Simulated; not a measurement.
# In2Au (Fm-3m): reference runs

Aim: a first look at In2Au with PBE, on the cell as given and on a disturbed one.

Everything below comes from runs of the program. Logs are shortened: lines on timing, memory, paths and dates and some standing lists are left out, and cuts for length are marked.

## (1) Starting point

The structure is cubic, space group Fm-3m (No. 225). The conventional cell has a = 6.502 Å, b = 6.502 Å, c = 6.502 Å, α = 90.00°, β = 90.00°, γ = 90.00°. Au (site symmetry m-3m) is surrounded by 8 In at 2.82 Å. In (site symmetry -43m) has 4 Au at 2.82 Å as nearest neighbours.

## (2) Single point, PBE

Contents of input.yaml:

```yaml
crystal:
  lattice:
    - [0.0, 3.251, 3.251]
    - [3.251, 0.0, 3.251]
    - [3.251, 3.251, 0.0]
  atoms:
    - { symbol: Au, position: [0.0, 0.0, 0.0] }
    - { symbol: In, position: [0.75, 0.75, 0.75] }
    - { symbol: In, position: [0.25, 0.25, 0.25] }
kpoints:
  mp_grid: { grid: [7, 7, 7] }
scf:
  occupations: { method: fermi_dirac, width: 0.05 }
hamiltonian:
  xc: pbe
  pseudopotentials: { kind: all_electron, lapw: { basis_error: 0.001 } }
output:
  forces: true
  stress: true
  eigenvalues: true
  populations: true
```

Potentials or basis: all-electron LAPW, scalar-relativistic.

Started as:

```console
> dft run input.yaml --threads 2 --pin off --max-ram 6144MiB --backend cpu --events-out ev --progress --plain --runs-dir out
```

The program printed:

```text
Warning: RAYON_NUM_THREADS=2 ignored (pool sized by the plan → 2); use --threads N
Au: projections on atomic orbitals take those of the free atom 1s2 2s2 2p6 3s2 3p6 3d10 4s2 4p6 4d10 4f14 5s2 5p6 5d10 6s1, of charge +0.00 (hamiltonian.pseudopotentials.projection_atoms)
In: projections on atomic orbitals take those of the free atom 1s2 2s2 2p6 3s2 3p6 3d10 4s2 4p6 4d10 5s2 5p1, of charge +0.00 (hamiltonian.pseudopotentials.projection_atoms)
LAPW: plane waves up to 8.242 Å⁻¹, error target 1.0e-3 eV per atom; small_component_spin mean_spin; In in spheres of 1.400 Å, 21 of its electrons in bands, Dirac shells []; Au in spheres of 1.416 Å, 43 of its electrons in bands, Dirac shells [] (how accurate: hamiltonian.pseudopotentials.lapw.basis_error, Limitations)
Engine: dft, aarch64-unknown-linux-gnu
Pseudopotentials: kind: all_electron
Pseudopotential: Au, LAPW, valence charge 43, lapw/all_electron/scalar/gaussian/Au, Koelling and Harmon's equation, gaussian nucleus
Pseudopotential: In, LAPW, valence charge 21, lapw/all_electron/scalar/gaussian/In, Koelling and Harmon's equation, gaussian nucleus
Functional definition: PBE
  parameter kappa = 0.804
  parameter beta = 0.06672455060314922
  exchange = pbe_x(kappa = kappa, mu = beta*pi^2/3)
  correlation = pbe_c(beta = beta)
Crystal: 3 atoms, lattice volume = 68.720 Å³
Basis set: ecut = 258.7888842196262 eV, 645 PW (Γ), exchange–correlation at level 2
Bands: 51, of which v1, the nominal top of the filled ones, is band 43 counted from 1 (42 counted from 0)
Symmetry: 48 space group operations
Space group: Fm-3m (ITA 225), of the structure as read, at distance tolerance 4.1e-5 Å
k-points: 20 of 343
Non-local potential: Au, projectors of the file, none
Non-local potential: In, projectors of the file, none
Initial density: superposition of atomic densities (chi_scale 0.1, normalization cell, long waves kept (reshape's long-wave potential 0.00 eV rms))
Initial wavefunctions: plane waves of lowest kinetic energy (no species holds an atomic orbital)
Functional: x = pbe(κ = 0.804, μ = 0.2195149727645171), c = pbe(β = 0.06672455060314922)
iter 1 solved again at ethr=3.55e-4 eV; its pass at ethr=1.00e-1 eV (dr2=3.01e-1 eV) is discarded
SCF iter   1: F=—  HF=-837318.053588 eV  |F-HF|=—  |Δ(HF+E_count)|=         —  Δρ=2.31e-2  dr2=3.02e-1  ethr=3.55e-4  ⟨swp⟩=2.6  Hψ=6382  notcnv=0
preconditioner: auto → LDOS  [insulator: Δε(μ)=0.158 eV  Ē_g=15.901 eV  σ=0.050 eV  W_gap=0.65  n_scr=26 (ndim 8)  ℏωp=27.2 eV  f_vac=0.108  D(μ)=1.32/eV (n_scr^D=8)  ε∞_Penn≈3.9  β→1.0]
iter 2 solved again at ethr=3.04e-5 eV; its pass at ethr=3.55e-4 eV (dr2=2.58e-2 eV) is discarded
SCF iter   2: F=—  HF=-837317.961289 eV  |F-HF|=—  |Δ(HF+E_count)|=   9.23e-2  Δρ=4.95e-3  dr2=2.58e-2  ethr=3.04e-5  ⟨swp⟩=2.0  Hψ=5309  notcnv=0
SCF iter   3: F=—  HF=-837317.472550 eV  |F-HF|=—  |Δ(HF+E_count)|=   4.89e-1  Δρ=3.10e-3  dr2=4.41e-3  ethr=3.04e-5  ⟨swp⟩=3.0  Hψ=3419  notcnv=0
SCF iter   4: F=—  HF=-837317.458298 eV  |F-HF|=—  |Δ(HF+E_count)|=         —  Δρ=1.40e-3  dr2=9.82e-4  ethr=5.18e-6  ⟨swp⟩=2.0  Hψ=2929  notcnv=0
the basis was enlarged: its passes take 106.8 KiB over the memory plan, 2 of 2 planned eigensolver slots
SCF iter   5: F=—  HF=-837317.458791 eV  |F-HF|=—  |Δ(HF+E_count)|=   4.93e-4  Δρ=3.96e-4  dr2=8.69e-5  ethr=1.16e-6  ⟨swp⟩=2.7  Hψ=2948  notcnv=0
SCF iter   6: F=—  HF=-837317.458878 eV  |F-HF|=—  |Δ(HF+E_count)|=   8.70e-5  Δρ=4.69e-5  dr2=1.62e-6  ethr=1.02e-7  ⟨swp⟩=3.0  Hψ=3012  notcnv=0
SCF iter   7: F=—  HF=-837317.458875 eV  |F-HF|=—  |Δ(HF+E_count)|=   2.86e-6  Δρ=2.31e-5  dr2=3.40e-7  ethr=1.91e-9  ⟨swp⟩=3.0  Hψ=2998  notcnv=0
SCF iter   8: F=-837317.458876 eV  HF=-837317.458876 eV  |F-HF|=1.12e-8  |Δ(HF+E_count)|=   3.76e-7  Δρ=3.73e-6  dr2=1.16e-8  ethr=4.00e-10  ⟨swp⟩=3.0  Hψ=3039  notcnv=0
SCF 1 converged in 8 iterations: F = -837317.458876 eV  dr2 = 1.16e-8
SCF converged after 8 iterations
Free energy (F): -837317.458876 eV
Harris-Foulkes:  -837317.458876 eV  (|F-HF|=1.12e-8)
Internal energy: -837317.444763 eV  (E = F + TS)
E sigma→0 (E₀):  -837317.451819 eV
Entropy (-TS):   -0.014113 eV (-4.704 meV/atom)
Fermi energy:    16.682776 eV
--- Per-component energies (eV) ---
  E_band       = -5220.916550
  E_kinetic    = 925503.084330
  E_xc         = -18622.590982
  E_electrostatic = -1744197.938111  (all electrons and nuclei)
  E_smearing   = -0.014113  (= −TS)
  E_closure    = 0.000000  (closes the sum)
  E_atoms      = -837308.515603  (free atoms, spherical and without spin; not in F)
  Σ components = -837317.458876   (vs F -837317.458876, Δ=0.00e0)
  Basis errors (estimates in eV, not in F): energy 3.4e-4 per atom: plane waves 3.1e-4 (1.7e-4 summed), levels above the bands 2.9e-81, relativity 6.9e-8, radial functions 2.8e-5, core shells 1.4e-7; eigenvalues (radial functions only) 1.4e-6; not estimated: angular momenta, meshes, grids; target (lapw.basis_error) 1.0e-3; muffin-tin radii In 1.400 Å, Au 1.416 Å
--- Forces (eV/Å), atoms counted from 1 ---
  atom   1  Au    -0.00000000     0.00000000    -0.00000000
  atom   2  In     0.00000000     0.00000000     0.00000000
  atom   3  In     0.00000000     0.00000000    -0.00000000
  max |Σ_I F_I| component: 2.78e-17 eV/Å
--- Stress (GPa, compression-positive) ---
        6.037786       0.000000      -0.000000
        0.000000       6.037786      -0.000000
       -0.000000      -0.000000       6.037786
  P = ⅓ Tr σ = 6.0378 GPa (60.378 kbar)
--- Band table (eV; the first three rows and the last of 20) ---
  k-point 0: bands = ["-307.1348", "-307.1348", "-307.1348", "-307.1154", "-307.1154", "-98.8980", "-98.8973", "-89.8141", "-62.8881", "-62.8742", "-62.8742", "-62.8742", "-62.8633", "-62.8633", "-62.8633", "-57.3842", "-57.3842", "-57.3842", "-57.3793", "-57.3793", "-57.3793", "-41.2297", "-41.2297", "-41.2297", "1.6944", "1.6944", "1.8482", "1.8482", "1.8482", "2.1254", "2.1254", "2.1254", "2.3260", "2.3260", "6.6105", "10.9737", "10.9737", "10.9737", "11.8324", "11.8324", "16.9646", "19.7368", "19.7368", "19.7368", "20.3877", "20.3877", "20.3877", "20.8412", "22.2169", "22.2169", "22.2169"]
  k-point 1: bands = ["-307.1348", "-307.1348", "-307.1348", "-307.1154", "-307.1154", "-98.8979", "-98.8973", "-89.8141", "-62.8881", "-62.8742", "-62.8742", "-62.8742", "-62.8633", "-62.8633", "-62.8633", "-57.3840", "-57.3840", "-57.3840", "-57.3795", "-57.3795", "-57.3795", "-41.2298", "-41.2297", "-41.2297", "1.7248", "1.7248", "1.8485", "1.8626", "1.8626", "2.1129", "2.1129", "2.1196", "2.2925", "2.2925", "6.8550", "10.8149", "11.0394", "11.0394", "11.8077", "11.8077", "16.3131", "18.0983", "18.9324", "18.9324", "20.5421", "20.8777", "20.8777", "21.6713", "22.4346", "22.4346", "23.8689"]
  k-point 2: bands = ["-307.1348", "-307.1348", "-307.1348", "-307.1154", "-307.1154", "-98.8979", "-98.8974", "-89.8141", "-62.8881", "-62.8742", "-62.8742", "-62.8742", "-62.8633", "-62.8633", "-62.8633", "-57.3833", "-57.3833", "-57.3833", "-57.3802", "-57.3802", "-57.3802", "-41.2299", "-41.2297", "-41.2297", "1.8096", "1.8096", "1.8659", "1.9026", "1.9026", "2.0769", "2.0769", "2.0878", "2.2012", "2.2012", "7.5524", "10.4916", "11.1695", "11.1695", "11.7822", "11.7822", "14.0627", "18.0706", "18.0706", "18.1008", "20.1190", "20.6204", "20.6204", "22.5516", "23.7128", "23.7128", "27.4835"]
  k-point 19: bands = ["-307.1348", "-307.1348", "-307.1348", "-307.1154", "-307.1154", "-98.8977", "-98.8976", "-89.8141", "-62.8881", "-62.8742", "-62.8742", "-62.8742", "-62.8633", "-62.8633", "-62.8633", "-57.3848", "-57.3845", "-57.3824", "-57.3811", "-57.3790", "-57.3787", "-41.2299", "-41.2299", "-41.2297", "1.8411", "1.8452", "1.8549", "1.9253", "1.9975", "2.0072", "2.0403", "2.0977", "2.1322", "2.1735", "9.9293", "10.2036", "11.1161", "11.4009", "11.6287", "11.9442", "12.5861", "12.9985", "14.9047", "19.1731", "21.1477", "21.7409", "23.0091", "24.7067", "26.2039", "26.9262", "28.0275"]
--- Löwdin populations: 3 sites ---
  site symbol       q [e]
     0     Au     78.3437
     1     In     49.2619
     2     In     49.2619
  spilling = 0.000748 (of n_electrons = 177.000000)
```

Run time: 10 s. Hardware: 2 threads of Arm Neoverse V2, shared host; peak memory 0.42 GiB.

Results:

- Free energy: -837317.4589 eV
- Pressure: 6.0 GPa
- Band gap on the k mesh: none (metal or under the smearing width)
- Loewdin charges: Au +0.66; In -0.26 e

Levels at points of the mesh, in eV from the Fermi level:
| k point | band 40 | band 41 | band 42 | band 43 | band 44 | band 45 |
| --- | --- | --- | --- | --- | --- | --- |
| (0.00, 0.00, 0.00) | -4.85 | 0.28 | 3.05 | 3.05 | 3.05 | 3.70 |

The run has no spin-orbit coupling, so splittings on Au are missing.

## (3) Single point, PBE (atoms moved at random, drawn with an rms of 0.05 Å)

input.yaml: that of step 2 with these lines changed.

```diff
@@ -6,5 +6,5 @@
   atoms:
-    - { symbol: Au, position: [0.0, 0.0, 0.0] }
-    - { symbol: In, position: [0.75, 0.75, 0.75] }
-    - { symbol: In, position: [0.25, 0.25, 0.25] }
+    - { symbol: Au, position: [0.003891, 0.000907, 0.005231] }
+    - { symbol: In, position: [0.745864, 0.766923, 0.742808] }
+    - { symbol: In, position: [0.247291, 0.249602, 0.238435] }
 kpoints:
```

Potentials or basis: all-electron LAPW, scalar-relativistic.

Started as:

```console
> dft run input.yaml --threads 2 --pin off --max-ram 6144MiB --backend cpu --events-out ev --progress --plain --runs-dir out
```

The program printed:

```text
Warning: RAYON_NUM_THREADS=2 ignored (pool sized by the plan → 2); use --threads N
Au: projections on atomic orbitals take those of the free atom 1s2 2s2 2p6 3s2 3p6 3d10 4s2 4p6 4d10 4f14 5s2 5p6 5d10 6s1, of charge +0.00 (hamiltonian.pseudopotentials.projection_atoms)
In: projections on atomic orbitals take those of the free atom 1s2 2s2 2p6 3s2 3p6 3d10 4s2 4p6 4d10 5s2 5p1, of charge +0.00 (hamiltonian.pseudopotentials.projection_atoms)
LAPW: plane waves up to 8.572 Å⁻¹, error target 1.0e-3 eV per atom; small_component_spin mean_spin; In in spheres of 1.354 Å, 21 of its electrons in bands, Dirac shells []; Au in spheres of 1.369 Å, 43 of its electrons in bands, Dirac shells [] (how accurate: hamiltonian.pseudopotentials.lapw.basis_error, Limitations)
Engine: dft, aarch64-unknown-linux-gnu
Pseudopotentials: kind: all_electron
Pseudopotential: Au, LAPW, valence charge 43, lapw/all_electron/scalar/gaussian/Au, Koelling and Harmon's equation, gaussian nucleus
Pseudopotential: In, LAPW, valence charge 21, lapw/all_electron/scalar/gaussian/In, Koelling and Harmon's equation, gaussian nucleus
Functional definition: PBE
  parameter kappa = 0.804
  parameter beta = 0.06672455060314922
  exchange = pbe_x(kappa = kappa, mu = beta*pi^2/3)
  correlation = pbe_c(beta = beta)
Crystal: 3 atoms, lattice volume = 68.720 Å³
Basis set: ecut = 279.9405546080092 eV, 725 PW (Γ), exchange–correlation at level 2
Bands: 51, of which v1, the nominal top of the filled ones, is band 43 counted from 1 (42 counted from 0)
Symmetry: 1 space group operations
Space group: P1 (ITA 1), of the structure as read, at distance tolerance 4.1e-5 Å
k-points: 172 of 343 (time reversal used)
Non-local potential: Au, projectors of the file, none
Non-local potential: In, projectors of the file, none
Initial density: superposition of atomic densities (chi_scale 0.1, normalization cell, long waves kept (reshape's long-wave potential 0.00 eV rms))
Initial wavefunctions: plane waves of lowest kinetic energy (no species holds an atomic orbital)
Functional: x = pbe(κ = 0.804, μ = 0.2195149727645171), c = pbe(β = 0.06672455060314922)
iter 1 solved again at ethr=4.81e-4 eV; its pass at ethr=1.00e-1 eV (dr2=4.09e-1 eV) is discarded
SCF iter   1: F=—  HF=-837318.019451 eV  |F-HF|=—  |Δ(HF+E_count)|=         —  Δρ=2.63e-2  dr2=4.10e-1  ethr=4.81e-4  ⟨swp⟩=2.7  Hψ=54812  notcnv=0
preconditioner: auto → LDOS  [metal: Δε(μ)=0.040 eV  Ē_g=15.907 eV  σ=0.050 eV  W_gap=0.19  n_scr=26 (ndim 8)  ℏωp=27.2 eV  f_vac=0.107  D(μ)=1.59/eV (n_scr^D=14)  β→1.0]
iter 2 solved again at ethr=1.93e-5 eV; its pass at ethr=4.81e-4 eV (dr2=1.64e-2 eV) is discarded
SCF iter   2: F=—  HF=-837317.756311 eV  |F-HF|=—  |Δ(HF+E_count)|=   2.63e-1  Δρ=4.32e-3  dr2=1.64e-2  ethr=1.93e-5  ⟨swp⟩=2.0  Hψ=45154  notcnv=0
SCF iter   3: F=—  HF=-837317.442778 eV  |F-HF|=—  |Δ(HF+E_count)|=   3.14e-1  Δρ=3.67e-3  dr2=6.55e-3  ethr=1.93e-5  ⟨swp⟩=3.0  Hψ=29855  notcnv=0
SCF iter   4: F=—  HF=-837317.425506 eV  |F-HF|=—  |Δ(HF+E_count)|=   1.73e-2  Δρ=1.49e-3  dr2=1.11e-3  ethr=7.71e-6  ⟨swp⟩=2.0  Hψ=25211  notcnv=0
SCF iter   5: F=—  HF=-837317.425771 eV  |F-HF|=—  |Δ(HF+E_count)|=   2.65e-4  Δρ=3.80e-4  dr2=7.65e-5  ethr=1.30e-6  ⟨swp⟩=2.7  Hψ=25345  notcnv=0
SCF iter   6: F=—  HF=-837317.425855 eV  |F-HF|=—  |Δ(HF+E_count)|=   8.42e-5  Δρ=6.26e-5  dr2=2.61e-6  ethr=9.00e-8  ⟨swp⟩=3.0  Hψ=26007  notcnv=0
SCF iter   7: F=—  HF=-837317.425852 eV  |F-HF|=—  |Δ(HF+E_count)|=   3.33e-6  Δρ=2.90e-5  dr2=4.20e-7  ethr=3.07e-9  ⟨swp⟩=3.0  Hψ=25727  notcnv=0
SCF iter   8: F=-837317.425852 eV  HF=-837317.425852 eV  |F-HF|=5.59e-9  |Δ(HF+E_count)|=   4.83e-7  Δρ=4.55e-6  dr2=1.95e-8  ethr=4.94e-10  ⟨swp⟩=3.0  Hψ=26239  notcnv=0
SCF 1 converged in 8 iterations: F = -837317.425852 eV  dr2 = 1.95e-8
SCF converged after 8 iterations
Free energy (F): -837317.425852 eV
Harris-Foulkes:  -837317.425852 eV  (|F-HF|=5.59e-9)
Internal energy: -837317.412168 eV  (E = F + TS)
E sigma→0 (E₀):  -837317.419010 eV
Entropy (-TS):   -0.013685 eV (-4.562 meV/atom)
Fermi energy:    16.685894 eV
--- Per-component energies (eV) ---
  E_band       = -5221.134629
  E_kinetic    = 925503.476480
  E_xc         = -18622.639774
  E_electrostatic = -1744198.248874  (all electrons and nuclei)
  E_smearing   = -0.013685  (= −TS)
  E_closure    = 0.000000  (closes the sum)
  E_atoms      = -837308.515603  (free atoms, spherical and without spin; not in F)
  Σ components = -837317.425852   (vs F -837317.425852, Δ=0.00e0)
  Basis errors (estimates in eV, not in F): energy 3.7e-4 per atom: plane waves 3.3e-4 (1.9e-4 summed), levels above the bands 4.0e-81, relativity 4.2e-8, radial functions 3.7e-5, core shells 3.5e-7; eigenvalues (radial functions only) 8.3e-7; not estimated: angular momenta, meshes, grids; target (lapw.basis_error) 1.0e-3; muffin-tin radii In 1.354 Å, Au 1.369 Å
--- Forces (eV/Å), atoms counted from 1 ---
  atom   1  Au    -0.21164156    -0.49924711    -0.07108021
  atom   2  In    -0.12801182     0.19880605    -0.15992022
  atom   3  In     0.33964027     0.30039564     0.23100079
  max |Σ_I F_I| component: 4.54e-5 eV/Å
--- Stress (GPa, compression-positive) ---
        6.450281       0.845088       0.173503
        0.845088       6.205612       0.999757
        0.173503       0.999757       6.435643
  P = ⅓ Tr σ = 6.3638 GPa (63.638 kbar)
--- Band table (eV; the first three rows and the last of 172) ---
  k-point 0: bands = ["-307.1382", "-307.1359", "-307.1351", "-307.1171", "-307.1168", "-98.9001", "-98.8986", "-89.8166", "-62.8899", "-62.8781", "-62.8765", "-62.8730", "-62.8654", "-62.8652", "-62.8642", "-57.3896", "-57.3884", "-57.3848", "-57.3821", "-57.3794", "-57.3776", "-41.2497", "-41.2312", "-41.2180", "1.6878", "1.6919", "1.8407", "1.8449", "1.8472", "2.1193", "2.1240", "2.1248", "2.3235", "2.3247", "6.6055", "10.9252", "10.9711", "11.0050", "11.8251", "11.8278", "16.9728", "19.6777", "19.6903", "19.7517", "20.2575", "20.4440", "20.5535", "20.8428", "22.0511", "22.2132", "22.4282"]
  k-point 1: bands = ["-307.1382", "-307.1359", "-307.1351", "-307.1171", "-307.1168", "-98.9001", "-98.8986", "-89.8166", "-62.8899", "-62.8781", "-62.8765", "-62.8730", "-62.8654", "-62.8652", "-62.8642", "-57.3894", "-57.3882", "-57.3848", "-57.3821", "-57.3795", "-57.3778", "-41.2497", "-41.2313", "-41.2181", "1.7177", "1.7218", "1.8447", "1.8566", "1.8616", "2.1076", "2.1115", "2.1177", "2.2900", "2.2919", "6.8488", "10.8126", "11.0041", "11.0561", "11.8007", "11.8053", "16.3149", "18.1040", "18.8689", "18.9981", "20.5324", "20.8673", "20.8748", "21.6500", "22.3576", "22.5828", "23.8791"]
  k-point 2: bands = ["-307.1382", "-307.1359", "-307.1351", "-307.1171", "-307.1168", "-98.9001", "-98.8987", "-89.8166", "-62.8899", "-62.8781", "-62.8765", "-62.8730", "-62.8654", "-62.8652", "-62.8642", "-57.3890", "-57.3878", "-57.3851", "-57.3818", "-57.3799", "-57.3782", "-41.2497", "-41.2313", "-41.2181", "1.8002", "1.8053", "1.8639", "1.8970", "1.9024", "2.0725", "2.0739", "2.0849", "2.1979", "2.2036", "7.5412", "10.4968", "11.1455", "11.1652", "11.7702", "11.7906", "14.0711", "17.9495", "18.1093", "18.2093", "20.0933", "20.4998", "20.7383", "22.5453", "23.6742", "23.7883", "27.4842"]
  k-point 171: bands = ["-307.1382", "-307.1359", "-307.1351", "-307.1171", "-307.1168", "-98.9001", "-98.8987", "-89.8166", "-62.8899", "-62.8781", "-62.8765", "-62.8730", "-62.8654", "-62.8652", "-62.8642", "-57.3892", "-57.3869", "-57.3857", "-57.3812", "-57.3806", "-57.3782", "-41.2498", "-41.2314", "-41.2181", "1.8907", "1.9009", "1.9299", "1.9486", "1.9643", "2.0118", "2.0215", "2.0424", "2.0708", "2.0981", "8.8702", "10.1900", "11.2573", "11.3117", "11.7862", "11.8087", "12.0393", "15.4110", "17.0639", "18.6857", "20.0964", "20.9358", "22.1561", "24.1825", "25.1715", "25.2081", "28.0462"]
--- Löwdin populations: 3 sites ---
  site symbol       q [e]
     0     Au     78.3439
     1     In     49.2619
     2     In     49.2617
  spilling = 0.000749 (of n_electrons = 177.000000)
```

populations.tsv:

```text
# site	symbol	l	j	q
# orbitals = lowdin
# n_electrons = 177.000000
# spilling = 0.000749
# projection_atom_Au: 1s2 2s2 2p6 3s2 3p6 3d10 4s2 4p6 4d10 4f14 5s2 5p6 5d10 6s1
# projection_atom_In: 1s2 2s2 2p6 3s2 3p6 3d10 4s2 4p6 4d10 5s2 5p1
0	Au	0_1S	-	1.999999
0	Au	0_2S	-	1.999971
0	Au	0_3S	-	1.999634
0	Au	0_4S	-	1.996505
0	Au	0_5S	-	1.956784
0	Au	0_6S	-	0.815562
0	Au	1_2P	-	6.000000
0	Au	1_3P	-	5.999998
0	Au	1_4P	-	5.999905
0	Au	1_5P	-	5.991863
0	Au	2_3D	-	10.000000
0	Au	2_4D	-	9.999981
0	Au	2_5D	-	9.583683
0	Au	3_4F	-	13.999986
1	In	0_1S	-	1.999999
1	In	0_2S	-	1.999939
1	In	0_3S	-	1.999073
1	In	0_4S	-	1.987185
1	In	0_5S	-	1.241667
1	In	1_2P	-	6.000000
1	In	1_3P	-	5.999952
1	In	1_4P	-	5.994068
1	In	1_5P	-	2.053597
1	In	2_3D	-	9.999999
1	In	2_4D	-	9.986435
2	In	0_1S	-	1.999999
2	In	0_2S	-	1.999939
2	In	0_3S	-	1.999072
2	In	0_4S	-	1.987168
2	In	0_5S	-	1.241544
2	In	1_2P	-	6.000000
2	In	1_3P	-	5.999952
2	In	1_4P	-	5.994055
2	In	1_5P	-	2.053542
2	In	2_3D	-	9.999999
2	In	2_4D	-	9.986396
```

It took 2.6 min on 2 threads of Arm Neoverse V2, shared host; peak memory 1.2 GiB.

Results:

* Free energy: -837317.4259 eV
* Pressure: 6.4 GPa
* Largest force: 0.547 eV/Å
* Band gap on the k mesh: none (metal or under the smearing width)
* Loewdin charges: Au +0.66; In -0.26 e

Forces on the atoms (eV/Å):
```
Au  -0.212 -0.499 -0.071
In  -0.128  0.199 -0.160
In   0.340  0.300  0.231
```

Levels at points of the mesh, in eV from the Fermi level:
```tsv
k point	band 39	band 40	band 41	band 42	band 43	band 44	band 45	band 46	band 47	band 48
(0.00, 0.00, 0.00)	-4.86	-4.86	0.29	2.99	3.00	3.07	3.57	3.76	3.87	4.16
```

The run has no spin-orbit coupling, so splittings on Au are missing.
